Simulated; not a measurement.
# EuCd2Sb2 (P-3m1): further runs, part 2 of 2

Earlier steps stand in the parts before.

## (3) Band structure, RPBE, collinear spin, ferromagnetic start

input.yaml reads:

```yaml
crystal:
  lattice:
    - [4.7439215846, 0.0, 0.0]
    - [-2.3719607923, 4.1083566058, 0.0]
    - [0.0, 0.0, 7.70451817]
  atoms:
    - { symbol: Eu, position: [0.0, 0.0, 0.0], spin: 7.0 }
    - { symbol: Sb, position: [0.3333333333, 0.6666666667, 0.24558791] }
    - { symbol: Sb, position: [0.6666666667, 0.3333333333, 0.75441209] }
    - { symbol: Cd, position: [0.3333333333, 0.6666666667, 0.63469581] }
    - { symbol: Cd, position: [0.6666666667, 0.3333333333, 0.36530419] }
hamiltonian:
  xc: rpbe
  pseudopotentials: { kind: paw }
magnetization:
  spin_polarized: true
kpoints:
  mp_grid: { grid: [7, 7, 4] }
  band_path:
    path:
      - [[0.0, 0.0, 0.0], [0.5, 0.0, 0.0], [0.3333333333, 0.3333333333, 0.0], [0.0, 0.0, 0.0], [0.0, 0.0, 0.5], [0.5, 0.0, 0.5], [0.3333333333, 0.3333333333, 0.5], [0.0, 0.0, 0.5]]
      - [[0.5, 0.0, 0.5], [0.5, 0.0, 0.0]]
      - [[0.3333333333, 0.3333333333, 0.0], [0.3333333333, 0.3333333333, 0.5]]
    npoints: 14
scf:
  occupations: { method: fermi_dirac, width: 0.05 }
  n_extra_bands: 12
output:
  forces: true
  stress: true
  eigenvalues: true
  fatbands: true
```

Potentials or basis: built-in PAW.

On the command line:

```bash
$ dft run input.yaml --threads 2 --pin off --max-ram 5632MiB --backend cpu --events-out ev --progress --plain --runs-dir out
```

Output:

```text
Warning: the band count 56 (scf.n_extra_bands) hosts the net moment |M| = 7.0000 μB (N_el = 87) but caps the reachable moment at 2·n_bands − N_el = 25.0000 μB, below the 57 bands that the automatic rule leaves for it — a moment growing past the seed, or the majority channel's smearing tail, pins there with fewer empty majority states than that count leaves; raise or omit scf.n_extra_bands unless the cap is intended
Warning: RAYON_NUM_THREADS=2 ignored (pool sized by the plan → 2); use --threads N
Eu: projections on atomic orbitals take those of the free atom [Kr 4d10] 4f7 5s2 5p6 5d0 6s2, of charge +0.00 (hamiltonian.pseudopotentials.projection_atoms); the dataset's partial waves leave at most 1.0e-3 of an orbital's norm unspanned inside its sphere
scf.n_extra_bands = 12 over 44 filled bands (N_el = 87.0): the run solves 56 bands
Engine: dft, x86_64-unknown-linux-gnu
Pseudopotentials: kind: paw
Pseudopotential: Eu, paw, valence charge 17, recommended cutoff 420 eV (normal), Eu.paw
Pseudopotential: Sb, paw, valence charge 15, recommended cutoff 420 eV (normal), Sb.paw
Pseudopotential: Cd, paw, valence charge 20, recommended cutoff 420 eV (normal), Cd.paw
Functional definition: RPBE
  parameter kappa = 0.804
  parameter beta = 0.06672455060314922
  exchange = rpbe_x(kappa = kappa, mu = beta*pi^2/3)
  correlation = pbe_c(beta = beta)
Crystal: 5 atoms, lattice volume = 150.159 Å³
Basis set: ecut = 420 eV, 2875 PW (Γ), exchange–correlation on 64×64×108 points (8 copies of the dense FFT grid, shifted against one another)
Bands: 56, of which v1, the nominal top of the filled ones, is band 44 counted from 1 (43 counted from 0)
Symmetry: 12 space group operations
Space group: P-3m1 (ITA 164), of the structure as read, at distance tolerance 5.3e-5 Å
[... 47 lines left out ...]
--- Per-component energies (eV) ---
  E_band       = -1272.927527
  E_kinetic    = 1775.276949
  E_local      = -12708.945916  (includes V_loc(G=0)·N_el)
  E_nonlocal   = 1263.712217
  E_hartree    = 5765.505413
  E_xc         = -809.648566
  E_vxc        = -839.157584  (∫ρ·V_xc dr)
  E_paw        = -23752.751728  (= ΣΔE_a)
  E_vpaw       = -2294.834373  (= ΣTr[D̂ρ^β])
  E_aug_tail   = 0.000025  (compensation charges beyond the density's cutoff)
  E_ewald      = -9824.372541
  E_core_change = -0.372677  (= ΣΔE_core)
  E_smearing   = -0.009858  (= −TS)
  E_closure    = 0.000000  (closes the sum)
  Σ components = -38291.606683   (vs F -38291.606683, Δ=0.00e0)
--- Forces (eV/Å), atoms counted from 1 ---
  atom   1  Eu     0.00000000     0.00000000     0.00000000
  atom   2  Sb    -0.00000000    -0.00000000    -0.17071226
  atom   3  Sb     0.00000000     0.00000000     0.17071226
  atom   4  Cd     0.00000000    -0.00000000     0.00278511
  atom   5  Cd     0.00000000     0.00000000    -0.00278511
  max |Σ_I F_I| component: 2.78e-17 eV/Å
--- Stress (GPa, compression-positive) ---
        2.710625       0.000000      -0.000000
       -0.000000       2.710625       0.000000
       -0.000000       0.000000       1.956575
  P = ⅓ Tr σ = 2.4593 GPa (24.593 kbar)
--- Band table (eV; the first three rows and the last of 56) ---
  k-point 0 ↑: bands = ["-92.4200", "-92.4198", "-53.4814", "-53.4814", "-53.4794", "-53.4794", "-53.4752", "-53.4728", "-30.7697", "-18.0138", "-18.0138", "-18.0132", "-18.0132", "-17.9925", "-17.9925", "-17.9916", "-17.9916", "-17.9906", "-17.9906", "-9.6075", "-9.5334", "-9.5334", "0.2606", "0.6282", "1.4647", "1.4647", "1.4850", "1.4850", "1.6763", "1.6763", "1.7631", "1.8759", "1.8759", "2.3229", "5.8070", "9.0275", "9.0275", "9.8519", "10.0442", "10.0442", "10.4658", "10.5152", "10.5152", "10.5552", "10.7737", "11.0432", "11.0432", "11.1016", "11.1231", "12.0602", "12.2678", "12.2678", "13.2697", "13.2697", "14.2298", "14.2298"]
  k-point 1 ↑: bands = ["-92.4200", "-92.4198", "-53.4814", "-53.4814", "-53.4794", "-53.4794", "-53.4752", "-53.4728", "-30.7698", "-18.0139", "-18.0139", "-18.0131", "-18.0131", "-17.9926", "-17.9924", "-17.9916", "-17.9916", "-17.9907", "-17.9907", "-9.6076", "-9.5334", "-9.5334", "0.3341", "0.6180", "1.4628", "1.4628", "1.4864", "1.4864", "1.6780", "1.6780", "1.7651", "1.8742", "1.8742", "2.1220", "6.2639", "9.1493", "9.1493", "9.2060", "9.9055", "9.9055", "10.3826", "10.5159", "10.5159", "10.5492", "10.5552", "10.7462", "10.8648", "10.8648", "11.8375", "12.3252", "12.3252", "12.7770", "13.5355", "13.5355", "14.4874", "14.4874"]
  k-point 2 ↑: bands = ["-92.4200", "-92.4198", "-53.4814", "-53.4814", "-53.4794", "-53.4794", "-53.4752", "-53.4728", "-30.7698", "-18.0140", "-18.0140", "-18.0130", "-18.0130", "-17.9926", "-17.9924", "-17.9914", "-17.9914", "-17.9909", "-17.9909", "-9.6078", "-9.5334", "-9.5334", "0.4314", "0.5930", "1.4609", "1.4609", "1.4879", "1.4879", "1.6797", "1.6797", "1.7753", "1.8725", "1.8725", "1.9213", "6.9161", "8.3732", "9.3818", "9.3818", "9.6393", "9.6393", "10.4595", "10.5163", "10.5163", "10.5552", "10.5598", "10.5702", "10.7519", "10.7519", "11.9476", "12.2975", "12.2975", "13.5457", "14.2201", "14.2201", "14.3715", "14.3715"]
  k-point 27 ↓: bands = ["-92.4203", "-92.4203", "-53.4823", "-53.4815", "-53.4811", "-53.4798", "-53.4735", "-53.4731", "-27.6074", "-18.0189", "-18.0184", "-18.0184", "-18.0176", "-17.9983", "-17.9982", "-17.9970", "-17.9970", "-17.9969", "-17.9968", "-7.2700", "-7.2571", "-7.2428", "0.6541", "0.6566", "1.5249", "1.5879", "1.6082", "1.6443", "1.6687", "1.6917", "1.7185", "1.8288", "2.4741", "2.6607", "5.9302", "6.0019", "7.6124", "8.0718", "8.7831", "9.1370", "12.0994", "12.1535", "13.5653", "13.9286", "13.9860", "14.3546", "14.7306", "15.1299", "15.2596", "15.2881", "15.3539", "15.3735", "15.4182", "15.4818", "15.8900", "16.0103"]
```

Run time: 30 s. Hardware: 2 threads of Intel Xeon 6975P-C (Granite Rapids), shared host; peak memory 1.2 GiB.

Results:

```yaml
Free_energy: -38291.6067 eV
Pressure: 2.5 GPa
Largest_force: 0.171 eV/Å
Band_gap_on_the_k_mesh: none (metal or under the smearing width)
Net_moment: 6.96 μB per cell
Absolute_moment: 7.15 μB per cell
Site_moments: Eu +6.86; Sb -0.03; Cd -0.00 μB
```

Forces in eV/Å, atoms in the order of the input:
```
Eu   0.000  0.000  0.000
Sb   0.000  0.000 -0.171
Sb   0.000  0.000  0.171
Cd   0.000  0.000  0.003
Cd   0.000  0.000 -0.003
```

Levels at the corners of the path, in eV from the Fermi level:
Spin up:
```
point  band 43  band 44  band 45  band 46  band 47  band 48  band 49  band 50  band 51  band 52
    Γ    -0.34    -0.30    -0.09     0.18     0.18     0.24     0.26     1.20     1.41     1.41
    M    -0.34    -0.34    -0.34    -0.30    -0.27    -0.07     1.79     1.86     3.06     3.08
    K    -0.36    -0.34    -0.33    -0.33    -0.30     1.58     1.78     1.78     2.69     2.69
    Γ    -0.34    -0.30    -0.09     0.18     0.18     0.24     0.26     1.20     1.41     1.41
    A    -0.34    -0.30    -0.30    -0.29    -0.11    -0.11     1.09     1.44     1.44     2.69
    L    -0.35    -0.34    -0.31    -0.21    -0.20     0.32     0.89     1.03     1.66     2.54
    H    -0.35    -0.35    -0.32    -0.32    -0.30     1.08     1.08     2.25     2.98     2.98
    A    -0.34    -0.30    -0.30    -0.29    -0.11    -0.11     1.09     1.44     1.44     2.69
    L    -0.35    -0.34    -0.31    -0.21    -0.20     0.32     0.89     1.03     1.66     2.54
    M    -0.34    -0.34    -0.34    -0.30    -0.27    -0.07     1.79     1.86     3.06     3.08
    K    -0.36    -0.34    -0.33    -0.33    -0.30     1.58     1.78     1.78     2.69     2.69
    H    -0.35    -0.35    -0.32    -0.32    -0.30     1.08     1.08     2.25     2.98     2.98
```
Spin down:
| point | band 37 | band 38 | band 39 | band 40 | band 41 | band 42 | band 43 | band 44 |
| --- | --- | --- | --- | --- | --- | --- | --- | --- |
| Γ | -1.72 | -0.67 | -0.40 | -0.40 | -0.02 | 0.39 | 1.71 | 1.90 |
| M | -2.91 | -2.39 | -2.37 | -1.73 | 0.19 | 1.95 | 2.14 | 3.61 |
| K | -3.90 | -2.47 | -2.47 | -2.09 | 1.83 | 2.08 | 2.08 | 3.19 |
| Γ | -1.72 | -0.67 | -0.40 | -0.40 | -0.02 | 0.39 | 1.71 | 1.90 |
| A | -1.32 | -1.32 | -1.07 | -1.07 | -0.23 | 1.06 | 1.97 | 1.97 |
| L | -2.58 | -2.57 | -1.42 | -1.29 | 0.72 | 1.03 | 1.15 | 1.70 |
| H | -3.36 | -2.95 | -1.91 | -1.91 | 1.32 | 1.32 | 2.82 | 3.16 |
| A | -1.32 | -1.32 | -1.07 | -1.07 | -0.23 | 1.06 | 1.97 | 1.97 |
| L | -2.58 | -2.57 | -1.42 | -1.29 | 0.72 | 1.03 | 1.15 | 1.70 |
| M | -2.91 | -2.39 | -2.37 | -1.73 | 0.19 | 1.95 | 2.14 | 3.61 |
| K | -3.90 | -2.47 | -2.47 | -2.09 | 1.83 | 2.08 | 2.08 | 3.19 |
| H | -3.36 | -2.95 | -1.91 | -1.91 | 1.32 | 1.32 | 2.82 | 3.16 |

Caveat: spin-orbit coupling is left out, which moves the levels of the heavy elements; a cell with one magnetic atom can't hold antiferromagnetic order, which such compounds often take; without U or exact exchange the f levels are misplaced, which can close gaps and shift moments and volumes; the PAW data sets come from PBE, with cores solved anew for the run's functional, which leaves a small shift of forces and pressure. The state reached can hang on the start; a lower one may exist.
